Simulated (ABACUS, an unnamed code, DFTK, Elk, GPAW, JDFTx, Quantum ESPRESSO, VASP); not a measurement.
Ir: 9 runs at one level of theory

```
Ir
1.0
     0.00000    1.91560    1.91560
     1.91560    0.00000    1.91560
     1.91560    1.91560    0.00000
Ir
1
Cartesian
  0.0000 0.0000 0.0000
```

Alike in all runs: task equation of state; functional PBE; k mesh 12 × 12 × 12; occupations fermi-dirac, width 0.05 eV; no spin polarisation; no spin-orbit coupling.

```tsv
program and potentials	plane-wave cutoff (eV)	notes	equilibrium volume (Å³/atom)	bulk modulus (GPa)
GPAW, GPAW PAW data sets (gpaw-data 1.2.1)	600	-	14.44	349.7
Quantum ESPRESSO, SSSP 1.3 efficiency PBE	748	-	14.49	348.1
unnamed code, unnamed-code PAW (earlier soft set)	420	-	14.48	349.4
ABACUS, PseudoDojo NC SR 0.4.1 PBE standard, plane waves	925	-	14.46	350.3
VASP, PBE PAW files Ir, 520 eV	520	-	14.51	350.5
DFTK, PseudoDojo SR PBE 0.4.1 standard (PBE)	1088	-	14.45	350.7
unnamed code, all-electron LAPW, scalar-relativistic	-	-	14.48	348.9
JDFTx, PseudoDojo-SR-PBE-0.5-standard	925	-	14.46	350.3
Elk, all-electron APW+lo, large basis	-	-	14.48	348.6
```

The equilibrium volume spans 14.44 (GPAW, GPAW PAW data sets (gpaw-data 1.2.1)) to 14.51 Å³/atom (VASP, PBE PAW files Ir, 520 eV), with all-electron results at 14.48. The bulk modulus spans 348.1 (Quantum ESPRESSO, SSSP 1.3 efficiency PBE) to 350.7 GPa (DFTK, PseudoDojo SR PBE 0.4.1 standard (PBE)), with all-electron results at 348.6 to 348.9. For a metal such a mesh isn't converged, which the comparison doesn't need.

The functional is the same throughout but for its coding, so the spread measures potentials, basis and numerics; runs on potential files found faulty are left out.

The nine runs describe essentially the same stiff, dense metal. Iridium's low compressibility comes from its 5d band: the bonding states are filled and the antibonding ones only partly so, while the extended 5d orbitals overlap strongly and resist compression together with the closed inner shells.

The remaining differences seem to follow the potential more than the program. The three PseudoDojo runs lie close together at 14.45 to 14.46 Å³/atom, slightly below the all-electron volume, and all are slightly stiffer than the all-electron results. This suggests a small shared bias from the pseudisation, perhaps in the treatment of the semicore shells. A smaller volume doesn't reliably mean a higher bulk modulus, however: VASP has the largest volume but one of the highest moduli, 350.5 GPa, so the scatter isn't simply a shift along one common equation of state. Close agreement here supports the transferability of these potentials near equilibrium, but not under strong compression, where overlapping cores and semicore states would test them harder.

Wall time of the runs: PBE equation of state in the unnamed code (2 runs), 5.6 to 58 s each on one thread. The times give a sense of scale. The hosts were shared, so the times are rough. The unnamed code was a development build. The version of Quantum ESPRESSO was 7.5.
